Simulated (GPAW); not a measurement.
BiTeBr:

```
CELL_PARAMETERS angstrom
4.30963 0.00000 0.00000
-2.15481 3.73224 0.00000
0.00000 0.00000 6.80777
ATOMIC_POSITIONS crystal
Bi 0.00000 0.00000 0.00615
Te 0.33333 0.66667 0.26093
Br 0.66667 0.33333 0.73292
```

The cell is a database's computed one.

- Program: GPAW 26.7.0
- Task: relaxation of cell and atoms
- Functional: PBEsol
- Dispersion: D3(BJ)
- Potentials or basis: PAW data sets generated in the run's folder for this functional
- Cutoff: 600 eV
- Basis: pw
- k mesh: 5 × 5 × 3
- Occupations: fermi-dirac, width 0.05 eV
- Spin: no spin polarisation

At the start: pressure -2.5 GPa; volume 36.50 Å³/atom.

**Question.** Where does the relaxation end?

**Answer.** Over 14 steps the energy falls by 44.4 meV/atom and the volume is 31.69 Å³/atom (-13.2 %); space group P3m1 (No. 156, to 0.05 Å).

The path:
| step | energy change (eV) | largest force (eV/Å) | pressure (GPa) | volume (Å³) |
| --- | --- | --- | --- | --- |
| 1 | 0.0000 | 0.0898 | -2.54 | 109.50 |
| 2 | -0.0135 | 0.0341 | -2.22 | 108.60 |
| 3 | -0.0532 | 0.4772 | 0.03 | 102.95 |
| 4 | -0.0573 | 0.4271 | -0.04 | 102.79 |
| 5 | -0.0852 | 0.4311 | -0.10 | 99.17 |
| 6 | -0.0899 | 0.4341 | -0.12 | 98.72 |
| 7 | -0.1200 | 0.1686 | 0.09 | 94.56 |
| 8 | -0.1232 | 0.0445 | -0.07 | 95.33 |
| 9 | -0.1242 | 0.0686 | 0.00 | 95.25 |
| 10 | -0.1256 | 0.1304 | 0.07 | 95.18 |
| 11 | -0.1285 | 0.1885 | 0.15 | 95.07 |
| 12 | -0.1314 | 0.1650 | 0.15 | 95.02 |
| 13 | -0.1328 | 0.0776 | 0.07 | 95.06 |
| 14 | -0.1331 | 0.0153 | 0.02 | 95.08 |

Final structure:
```
CELL_PARAMETERS angstrom
4.20196 0.00000 0.00000
-2.10098 3.63900 0.00000
0.00000 0.00000 6.21797
ATOMIC_POSITIONS crystal
Bi 0.00000 0.00000 0.00785
Te 0.33333 0.66667 0.28759
Br 0.66667 0.33333 0.70456
```

Caveat: the real-space grid changes only in steps as the cell moves.

Run time: the PBEsol+D3(BJ) cell relaxation behind this (3 atoms in its input) took 4.4 min (wall time) on one thread of Intel Xeon Platinum 8375C (Ice Lake). The host was shared with other jobs.
